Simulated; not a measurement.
# BaBrF (P4/nmm): relaxation of cell and atoms with r2SCAN

Aim: the relaxation of cell and atoms of BaBrF with r2SCAN.

All numbers are computed with an electronic-structure code; they aren't measurements. Logs are shortened: lines on timing, memory, paths and dates and some standing lists are left out, and cuts for length are marked.

## (1) Starting point

The structure is tetragonal, space group P4/nmm (No. 129). Conventional cell: a = 4.508 Å, b = 4.508 Å, c = 7.441 Å, α = 90.00°, β = 90.00°, γ = 90.00°. Ba (site symmetry 4mm) has 4 F at 2.67 Å as nearest neighbours. Around Br (site symmetry 4mm) lie 5 Ba at 3.40 to 3.41 Å and 4 F at 3.45 Å and 4 Br at 3.89 Å. F (site symmetry -4m2) is surrounded by 4 Ba at 2.67 Å.

## (2) Relaxation of cell and atoms, r2SCAN

The input, input.yaml:

```yaml
crystal:
  lattice:
    - [4.508, 0.0, 0.0]
    - [0.0, 4.508, 0.0]
    - [0.0, 0.0, 7.441]
  atoms:
    - { symbol: Ba, position: [0.0, 0.5, 0.8089] }
    - { symbol: Ba, position: [0.5, 0.0, 0.1911] }
    - { symbol: Br, position: [0.0, 0.5, 0.3503] }
    - { symbol: Br, position: [0.5, 0.0, 0.6497] }
    - { symbol: F, position: [0.5, 0.5, 0.0] }
    - { symbol: F, position: [0.0, 0.0, 0.0] }
hamiltonian:
  xc: r2scan
  pseudopotentials: { kind: paw }
kpoints:
  mp_grid: { grid: [6, 6, 4] }
scf:
  occupations: { method: fermi_dirac, width: 0.05 }
output:
  forces: true
  stress: true
  eigenvalues: true
relax:
  f_tol: 0.01
  max_steps: 40
  cell: { stress_tol: 0.05 }
```

Potentials or basis: built-in PAW.

Run with:

```console
$ dft run input.yaml --threads 2 --pin off --max-ram 5632MiB --backend cpu --events-out ev --progress --plain --runs-dir out
```

The log of the run:

```text
Warning: RAYON_NUM_THREADS=2 ignored (pool sized by the plan → 2); use --threads N
Engine: dft, aarch64-unknown-linux-gnu
Pseudopotentials: kind: paw
Pseudopotential: Ba, paw, valence charge 10, recommended cutoff 500 eV (meta_gga), Ba.paw
Pseudopotential: Br, paw, valence charge 7, recommended cutoff 500 eV (meta_gga), Br.paw
Pseudopotential: F, paw, valence charge 7, recommended cutoff 500 eV (meta_gga), F.paw
Functional definition: r2SCAN
  parameter k0 = 0.174
  parameter k1 = 0.065
  parameter a1 = 4.9479
  exchange = r2scan_x(k0 = k0, k1 = k1, a1 = a1)
  correlation = r2scan_c
Crystal: 6 atoms, lattice volume = 151.216 Å³
Basis set: ecut = 500 eV, 3847 PW (Γ), exchange–correlation on 144×144×240 points (64 copies of the dense FFT grid, shifted against one another)
Bands: 30, of which v1, the nominal top of the filled ones, is band 24 counted from 1 (23 counted from 0)
Symmetry: 16 space group operations
Space group: P4/nmm (ITA 129), of the structure as read, at distance tolerance 5.3e-5 Å
k-points: 30 of 144
Non-local potential: Ba, projectors of the file, l = 0: 3, l = 1: 2, l = 2: 2, l = 3: 2
Non-local potential: Br, projectors of the file, l = 0: 2, l = 1: 2, l = 2: 2
Non-local potential: F, projectors of the file, l = 0: 2, l = 1: 2, l = 2: 1
PAW form: soft (Blöchl's): semilocal exchange-correlation on the pseudo side does not see the compensation charge
PAW frozen core: Ba, regenerated for the run's functional (the file was generated under x = pbe(κ = 0.804, μ = 0.2195149727645171), c = pbe(β = 0.06672455060314922))
PAW frozen core: Br, regenerated for the run's functional (the file was generated under x = pbe(κ = 0.804, μ = 0.2195149727645171), c = pbe(β = 0.06672455060314922))
PAW frozen core: F, regenerated for the run's functional (the file was generated under x = pbe(κ = 0.804, μ = 0.2195149727645171), c = pbe(β = 0.06672455060314922))
PAW one-centre angular grid: Ba, 302 points (default); XC on 160 Gauss nodes
PAW one-centre angular grid: Br, 302 points (default); XC on 160 Gauss nodes
PAW one-centre angular grid: F, 302 points (default); XC on 160 Gauss nodes
Initial density: superposition of atomic densities (neutral atoms: chi_scale 0, normalization atom), corrected by the library's trained network
Initial wavefunctions: pseudopotential atomic-orbital guess
Functional: x = r2scan, c = r2scan; τ floored in thin density (d = 2e-4 eV/Å³)
SCF iter   1: F=—  HF=-19148.882858 eV  |F-HF|=—  |Δ(HF+E_count)|=         —  Δρ=6.55e-3  dr2=8.03e-2  dr2_τ=7.23e-2  ethr=1.77e-3  ⟨swp⟩=8.4  Hψ=5181  notcnv=0
preconditioner: auto → Resta (q_TF=auto, 2.253 Å⁻¹)  ε∞=3.2  [insulator: Δε(μ)=5.492 eV  Ē_g=12.911 eV  σ=0.050 eV  W_gap=1.00  n_scr=36 (ndim 8)  ℏωp=19.1 eV  f_vac=0.002  D(μ)=0.00/eV (n_scr^D=0)  ε∞_Penn≈3.2]
SCF iter   2: F=—  HF=-19148.994748 eV  |F-HF|=—  |Δ(HF+E_count)|=   1.12e-1  Δρ=2.93e-3  dr2=8.31e-3  dr2_τ=1.60e-3  ethr=1.67e-4  ⟨swp⟩=2.9  Hψ=1998  notcnv=0  defer=50
SCF iter   3: F=—  HF=-19148.993058 eV  |F-HF|=—  |Δ(HF+E_count)|=   1.69e-3  Δρ=1.00e-3  dr2=1.75e-3  dr2_τ=1.93e-4  ethr=1.73e-5  ⟨swp⟩=2.1  Hψ=1599  notcnv=0  defer=50
SCF iter   4: F=—  HF=-19148.992719 eV  |F-HF|=—  |Δ(HF+E_count)|=   3.39e-4  Δρ=3.02e-4  dr2=8.29e-5  dr2_τ=1.09e-5  ethr=3.65e-6  ⟨swp⟩=2.2  Hψ=1465  notcnv=0  defer=50
SCF iter   5: F=—  HF=-19148.992772 eV  |F-HF|=—  |Δ(HF+E_count)|=   5.26e-5  Δρ=5.94e-5  dr2=4.49e-6  dr2_τ=7.18e-7  ethr=1.73e-7  ⟨swp⟩=2.0  Hψ=1509  notcnv=0  defer=50
SCF iter   6: F=—  HF=-19148.992773 eV  |F-HF|=—  |Δ(HF+E_count)|=   1.26e-6  Δρ=1.20e-5  dr2=1.68e-7  dr2_τ=1.99e-8  ethr=9.35e-9  ⟨swp⟩=3.0  Hψ=1570  notcnv=0  defer=50
SCF iter   7: F=-19148.992773 eV  HF=-19148.992773 eV  |F-HF|=3.39e-9  |Δ(HF+E_count)|=   1.42e-7  Δρ=1.88e-6  dr2=5.48e-9  dr2_τ=7.55e-10  ethr=2.08e-10  ⟨swp⟩=11.2  Hψ=4972  notcnv=0
SCF 1 converged in 7 iterations: F = -19148.992773 eV  dr2 = 5.48e-9
relax step   1: F+E_penalty+E_count = -19148.99277324 eV  Δ(F+E_penalty+E_count) = +0.000e0 eV  max|allowed force component| = 1.864e-2 eV/Å  Δτ_max = 0.0000 Å  P = +0.485 GPa  Ω = 151.216 Å³  (7 SCF iters, dr2 threshold 1.00e-7 eV, accepted)
Crystal: 6 atoms, lattice volume = 153.647 Å³
Basis set: ecut = 500 eV, 3911 PW (Γ), exchange–correlation on 144×144×240 points (64 copies of the dense FFT grid, shifted against one another)
Initial density: handed on by an earlier stage of this run
Initial wavefunctions: those handed on with the density
iter 1 solved again at ethr=7.47e-6 eV; its pass at ethr=3.10e-3 eV (dr2=3.58e-3 eV) is discarded
SCF iter   1: F=—  HF=-19148.985143 eV  |F-HF|=—  |Δ(HF+E_count)|=         —  Δρ=1.19e-3  dr2=3.81e-3  dr2_τ=4.70e-3  ethr=7.47e-6  ⟨swp⟩=2.0  Hψ=4970  notcnv=0
[... 31 lines left out ...]
eigensolver tolerance schedule: the retry pair's looser diagonalisation over-reported the residual by 2590.83 of it (diagonalisation noise at 2.13 of the residual, at the tolerance the schedule requests for it); recorded, not acted on — ethr = c·dr2/N_el stays at c = 1.0e-1
preconditioner: auto → Resta (q_TF=auto, 2.249 Å⁻¹)  ε∞=3.2  [insulator: Δε(μ)=5.406 eV  Ē_g=12.763 eV  σ=0.050 eV  W_gap=1.00  n_scr=36 (ndim 8)  ℏωp=19.0 eV  f_vac=0.005  D(μ)=0.00/eV (n_scr^D=0)  ε∞_Penn≈3.2]
SCF iter   2: F=—  HF=-19148.995668 eV  |F-HF|=—  |Δ(HF+E_count)|=   5.27e-5  Δρ=2.60e-5  dr2=4.62e-8  dr2_τ=4.63e-7  ethr=3.14e-10  ⟨swp⟩=3.1  Hψ=2119  notcnv=0
SCF iter   3: F=—  HF=-19148.995672 eV  |F-HF|=—  |Δ(HF+E_count)|=   4.10e-6  Δρ=4.21e-6  dr2=9.32e-9  dr2_τ=5.87e-9  ethr=9.62e-11  ⟨swp⟩=2.0  Hψ=1562  notcnv=0
SCF iter   4: F=—  HF=-19148.995672 eV  |F-HF|=—  |Δ(HF+E_count)|=   3.67e-8  Δρ=5.06e-7  dr2=3.05e-10  dr2_τ=1.76e-10  ethr=1.94e-11  ⟨swp⟩=2.1  Hψ=1448  notcnv=0
SCF iter   5: F=—  HF=-19148.995672 eV  |F-HF|=—  |Δ(HF+E_count)|=  4.95e-10  Δρ=2.43e-7  dr2=7.78e-11  dr2_τ=1.41e-11  ethr=1.00e-12  ⟨swp⟩=6.9  Hψ=4103  notcnv=0
SCF iter   6: F=-19148.995672 eV  HF=-19148.995672 eV  |F-HF|=7.28e-12  |Δ(HF+E_count)|=  3.64e-11  Δρ=4.49e-8  dr2=3.77e-12  dr2_τ=6.26e-13  ethr=1.00e-12  ⟨swp⟩=4.9  Hψ=3242  notcnv=0
SCF 5 converged in 6 iterations: F = -19148.995672 eV  dr2 = 3.77e-12
relax step   5: F+E_penalty+E_count = -19148.99567191 eV  Δ(F+E_penalty+E_count) = -4.059e-4 eV  max|allowed force component| = 3.535e-3 eV/Å  Δτ_max = 0.0000 Å  P = +0.009 GPa  Ω = 152.960 Å³  stress off target by 9.47e-3 GPa  SCF on the basis re-selected at this cell (its energy is not comparable with the rows above)  (6 SCF iters)
basis re-selected at this cell: Δ(F+E_penalty+E_count) = -4.059e-4 eV, ΔP = -0.002 GPa vs the last step (what re-selecting the basis moved, of the pressure what is left beyond the Pulay correction that the steps carried, after the strain that the cell walked since its last selection, with what the two solves' SCF thresholds leave and, on support functions, any second-order correction that the steps lacked; it is no measure of the basis error at this ecutwfc). This SCF's stress stands 9.47e-3 GPa from its target on what of the cell is left free (relax.cell.stress_tol is 5.00e-2 GPa) and its largest allowed force component is 3.54e-3 eV/Å (relax.f_tol is 1.00e-2 eV/Å): within both
SCF converged after 6 iterations
Free energy (F): -19148.995672 eV
Harris-Foulkes:  -19148.995672 eV  (|F-HF|=7.28e-12)
Internal energy: -19148.995672 eV  (E = F + TS)
E sigma→0 (E₀):  -19148.995672 eV
Fermi energy:    7.135025 eV
--- Per-component energies (eV) ---
  E_band       = -199.406480
  E_kinetic    = 1024.890623
  E_local      = -2566.916909  (includes V_loc(G=0)·N_el)
  E_nonlocal   = 396.404510
  E_hartree    = 947.903069
  E_xc         = -979.016632
  E_vxc        = -762.721916  (∫ρ·V_xc dr)
  E_paw        = -15449.001983  (= ΣΔE_a)
  E_vpaw       = -229.983011  (= ΣTr[D̂ρ^β])
  E_aug_tail   = 0.002044  (compensation charges beyond the density's cutoff)
  E_vtau       = 43.112094  (kinetic-family band-sum trace: ∫τ·v_τ [+ j·A + Jᵃ·Aᵃ] dr)
  E_ewald      = -2523.022054
  E_core_change = -0.238339  (= ΣΔE_core)
  E_smearing   = -0.000000  (= −TS)
  E_closure    = 0.000000  (closes the sum)
  Σ components = -19148.995672   (vs F -19148.995672, Δ=0.00e0)
--- Forces (eV/Å), atoms counted from 1 ---
  atom   1  Ba     0.00000000     0.00000000     0.00353516
  atom   2  Ba    -0.00000000    -0.00000000    -0.00353516
  atom   3  Br    -0.00000000    -0.00000000     0.00161710
  atom   4  Br     0.00000000     0.00000000    -0.00161710
  atom   5  F     -0.00000000    -0.00000000     0.00000000
  atom   6  F      0.00000000     0.00000000    -0.00000000
  max |Σ_I F_I| component: 6.51e-19 eV/Å
--- Stress (GPa, compression-positive) ---
        0.009466       0.000000       0.000000
       -0.000000       0.009466      -0.000000
        0.000000      -0.000000       0.008617
  P = ⅓ Tr σ = 0.0092 GPa (0.092 kbar)
--- Band table (eV; the first three rows and the last of 30) ---
  k-point 0: bands = ["-21.3968", "-21.1976", "-17.8682", "-17.8219", "-8.8094", "-8.4499", "-6.2027", "-6.2027", "-5.9426", "-5.9339", "-5.9339", "-5.8251", "1.3180", "1.4172", "1.4785", "1.4785", "1.9320", "1.9320", "3.1782", "3.5944", "3.5944", "4.3378", "4.3675", "4.3675", "9.7739", "10.5465", "11.0753", "11.3397", "11.4552", "12.1445"]
  k-point 1: bands = ["-21.3954", "-21.1991", "-17.8682", "-17.8218", "-8.8287", "-8.4387", "-6.1974", "-6.1974", "-5.9397", "-5.9397", "-5.9371", "-5.8031", "1.2861", "1.4161", "1.4835", "1.4835", "1.9145", "1.9145", "3.2284", "3.6391", "3.6391", "4.1209", "4.3397", "4.3397", "9.9507", "10.9524", "11.0299", "11.5138", "11.5193", "12.3110"]
  k-point 2: bands = ["-21.3940", "-21.2006", "-17.8682", "-17.8217", "-8.8468", "-8.4288", "-6.1919", "-6.1919", "-5.9457", "-5.9457", "-5.9303", "-5.7825", "1.2531", "1.4151", "1.4890", "1.4890", "1.8969", "1.8969", "3.3272", "3.6875", "3.6875", "3.8674", "4.3079", "4.3079", "10.4004", "10.4623", "11.4584", "11.6058", "11.9317", "12.1685"]
  k-point 29: bands = ["-21.1974", "-21.1974", "-17.9970", "-17.9970", "-8.5616", "-8.5616", "-6.2046", "-6.2046", "-6.1128", "-6.1128", "-5.9377", "-5.9377", "1.2987", "1.2987", "1.8750", "1.8750", "1.9873", "1.9873", "2.9198", "2.9198", "3.7745", "3.7745", "4.0656", "4.0656", "11.8878", "11.8878", "12.1873", "12.1873", "13.0487", "13.0487"]
--- Relaxed structure (4 steps of the walk, 4 accepted, 1 SCFs on fresh bases) ---
  F+E_penalty+E_count = -19148.99567191 eV   max|allowed force component| = 3.535e-3 eV/Å   (the final SCF, on the basis selected at the relaxed cell)
  cell:  # Å, volume = 152.9596 Å³
    - [4.525977357373441, 3.055572729121233e-34, -2.2916795468409247e-35]
    - [3.055572729121233e-34, 4.525977357373441, -9.930611369644007e-35]
    - [-3.782694655732769e-35, -1.6391676841508664e-34, 7.467101595531395]
  atoms:
    - { symbol: Ba, position: [6.152483890018103e-35, 0.5000000000000001, 0.8097830297661999] }
    - { symbol: Ba, position: [0.5000000000000001, 9.790571108889566e-36, 0.1902169702338002] }
    - { symbol: Br, position: [4.273361776050549e-34, 0.5000000000000001, 0.3489088836611262] }
    - { symbol: Br, position: [0.5000000000000001, -2.759160948868878e-35, 0.651091116338874] }
    - { symbol: F, position: [0.5000000000000001, 0.5000000000000001, 2.9141302848689395e-20] }
    - { symbol: F, position: [-5.492732905066794e-34, 1.780103837979921e-35, 2.914130284869035e-20] }
```

Run time: 55 s. Hardware: 2 threads of Arm Neoverse V1, shared host; peak memory 0.82 GiB.

Results:

```
Free energy                            : -19148.9957 eV
Relaxed volume                         : 25.49 Å³/atom
Relaxed cell                           : a = 4.526 Å, b = 4.526 Å, c = 7.467 Å, α = 90.00°, β = 90.00°, γ = 90.00°
Space group after relaxing (to 0.05 Å) : P4/nmm (No. 129)
Energy gained by relaxing              : 0.5 meV/atom
Ionic steps                            : 5
Pressure after relaxing                : 0.0 GPa
Largest force after relaxing           : 0.004 eV/Å
Band gap on the k mesh                 : 5.41 eV, direct
```

Forces in eV/Å, atoms in the order of the input:
```
Ba   0.000  0.000  0.004
Ba   0.000  0.000 -0.004
Br   0.000  0.000  0.002
Br   0.000  0.000 -0.002
F    0.000  0.000  0.000
F    0.000  0.000  0.000
```

The path:
| step | energy change (eV) | largest force (eV/Å) | volume (Å³) |
| --- | --- | --- | --- |
| 1 | 0.0000 | 0.0186 | 151.22 |
| 2 | -0.0017 | 0.0432 | 153.65 |
| 3 | -0.0024 | 0.0132 | 153.06 |
| 4 | -0.0025 | 0.0033 | 152.96 |
| 5 | -0.0029 | 0.0035 | 152.96 |

Final structure:
```xyz
6
Lattice="4.5260 0.0000 0.0000 0.0000 4.5260 0.0000 0.0000 0.0000 7.4671" Properties=species:S:1:pos:R:3 pbc="T T T"
Ba    0.0000    2.2630    6.0467
Ba    2.2630    0.0000    1.4204
Br    0.0000    2.2630    2.6053
Br    2.2630    0.0000    4.8618
F     2.2630    2.2630    0.0000
F     0.0000    0.0000    0.0000
```

Levels at points of the mesh, in eV from the valence-band top:
```
              k point  band 22  band 23  band 24  band 25  band 26  band 27
   (0.00, 0.00, 0.00)    -0.03     0.00     0.00     5.41     6.18     6.71
  (0.00, 0.00, -0.50)    -0.50    -0.06    -0.06     6.03     6.09     7.09
  (0.00, -0.50, 0.00)    -0.65    -0.31    -0.31     6.51     6.51     6.96
 (0.00, -0.50, -0.50)    -0.62    -0.28    -0.28     6.73     6.73     7.76
 (-0.50, -0.50, 0.00)    -0.63    -0.30    -0.30     6.90     6.90     7.41
(-0.50, -0.50, -0.50)    -0.59    -0.30    -0.30     7.52     7.52     7.82
```

Caveat: the plane-wave basis is chosen anew once the cell has moved, so the energies of steps on either side of that aren't comparable; spin-orbit coupling is left out, which moves the levels of the heavy elements; the PAW data sets come from PBE, with cores solved anew for the run's functional, which leaves a small shift of forces and pressure.
